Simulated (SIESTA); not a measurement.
Crystal: ReSe2.

```
CELL_PARAMETERS angstrom
6.60650 0.00000 0.00000
-3.25054 5.88107 0.00000
-1.73319 -1.20207 6.38798
ATOMIC_POSITIONS crystal
Re 0.25260 0.69730 0.50570
Re 0.74740 0.30270 0.49430
Re 0.69620 0.69800 0.50630
Re 0.30380 0.30200 0.49370
Se 0.01070 0.87790 0.29110
Se 0.98930 0.12210 0.70890
Se 0.01700 0.63800 0.77800
Se 0.98300 0.36200 0.22200
Se 0.51250 0.64000 0.77720
Se 0.48750 0.36000 0.22280
Se 0.51070 0.87790 0.29110
Se 0.48930 0.12210 0.70890
```

Base run:

* Program: SIESTA 5.4.2
* Functional: PBE
* Potentials or basis: SG15 1.2 (PBE files) or PseudoDojo by element
* Basis: DZP (energy shift 0.002 Ry)
* Grid cutoff: 800 Ry
* Energy shift: 0.002 Ry
* k mesh: 5 × 5 × 4
* Occupations: fermi-dirac, width 0.05 eV
* Spin: no spin polarisation

Its results: band gap on the k mesh 0.73 eV, indirect (least direct gap 0.91 eV); pressure 10.0 GPa; largest force 3.708 eV/Å.

**Question.** The run is repeated on the same cell with these changes: potentials or basis from SG15 1.2 (PBE files) or PseudoDojo by element to PseudoDojo 0.4 standard (PBE files); basis from DZP (energy shift 0.002 Ry) to DZ (energy shift 0.002 Ry); valence electrons from 108 to 188. What comes out?

**Answer.** Band gap on the k mesh 0.72 eV, indirect (least direct gap 0.91 eV); pressure 14.1 GPa; largest force 6.004 eV/Å.

Caveats: semicore shells carry a single zeta, which can move pressures by several GPa and volumes by a few percent; spin-orbit coupling is left out, which moves the levels of the heavy elements; the basis of atomic orbitals isn't converged, which shifts pressures, moduli and gaps; forces of over 1 eV/Å show positions far from the minimum, so gaps and moduli don't describe the material at rest; the basis has no polarisation orbitals (some runs).

Timing: of two timed runs behind this (PBE band structure; inputs of 12 atoms), the shorter took 1.7 min of wall time and the longer 3.3 min, on one thread of Arm Neoverse V1 or Intel Xeon Platinum 8488C (Sapphire Rapids). Launch command of the longer: `siesta < ReSe2.fdf > ReSe2.out 2>&1`. The hosts were shared, so the times are rough.
